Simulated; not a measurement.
**HgS, one cell by several methods**

```
Hg S
1.0
    -0.08787    2.88506    2.88506
     2.88506   -0.08787    2.88506
     2.88506    2.88506   -0.08787
Hg S
1 1
Direct
  0.00000 0.00000 0.00000
  0.75000 0.75000 0.75000
```

Atoms are numbered in the order listed.

Conventional cell: a = 4.204 Å, b = 4.204 Å, c = 9.842 Å, α = 90.00°, β = 90.00°, γ = 120.00°. Hg (atom 1) has 4 S at 2.46 to 2.56 Å as nearest neighbours. S (atom 2) is surrounded by 4 Hg at 2.46 to 2.56 Å.

The cell is COD entry 1011368, as deposited and not checked against the literature; nothing was relaxed. The listed cell was then made from it by scaling, straining or moving an atom.

No spin–orbit coupling, which matters for the heavy atoms here.

Methods: DFT, PBE, PAW with the program's default frozen-core files, scalar-relativistic; DFT, PBE, all-electron PAW with datasets made for the crystal, scalar-relativistic; DFT, PBE, all-electron LAPW, scalar-relativistic.

For PAW: a Γ-centred 8×8×8 k mesh, Fermi–Dirac smearing of 0.02 eV, cutoff 420 eV, no spin polarisation. The crystal-made all-electron datasets (AE datasets) take a cutoff of 260 eV at this cell. LAPW targets a basis error of 1 meV/atom. The runs share mesh, smearing and spin set-up. Plane-wave (PAW) pressures include the program's estimate of the Pulay term.

Stress and pressure are positive in compression.

The change that made this cell: equal xy, yz and zx engineering shear strains of -3 %.

No spin–orbit coupling: at heavy atoms the gradients can be off by tens of per cent for that reason.

| quantity | PAW | AE datasets | LAPW |
| --- | --- | --- | --- |
| pressure (GPa) | 4.31 | 4.33 | 4.33 |
| stress yz (GPa) | 1.69 | 1.69 | 1.69 |
| stress xz (GPa) | 1.69 | 1.69 | 1.69 |
| stress xy (GPa) | 1.69 | 1.69 | 1.69 |
| force on Hg1, y (eV/Å) | 0.208 | 0.208 | 0.208 |
| force on S2, x (eV/Å) | -0.208 | -0.208 | -0.208 |
| band gap (eV) | 0.165 | 0.165 | 0.165 |
| largest principal field gradient Vzz at Hg1 (10²¹ V/m²) | -7.37 | -7.25 | – |

PAW's pressure differs from the LAPW value by -0.02 GPa. Datasets made for the crystal and LAPW share parts of one code, so their agreement isn't an independent check.

Cost: 3 timed runs behind this (inputs of 2 atoms) took 4.7 to 33 s of wall time each, on one thread of AMD EPYC 7R43 (Zen 3). Launch command: `dft run input.yaml --threads 1 --pin off --max-ram 2048MiB --backend cpu --events-out ev --progress --plain --runs-dir out`. The hosts were shared, so the times are rough. The program was a development build.
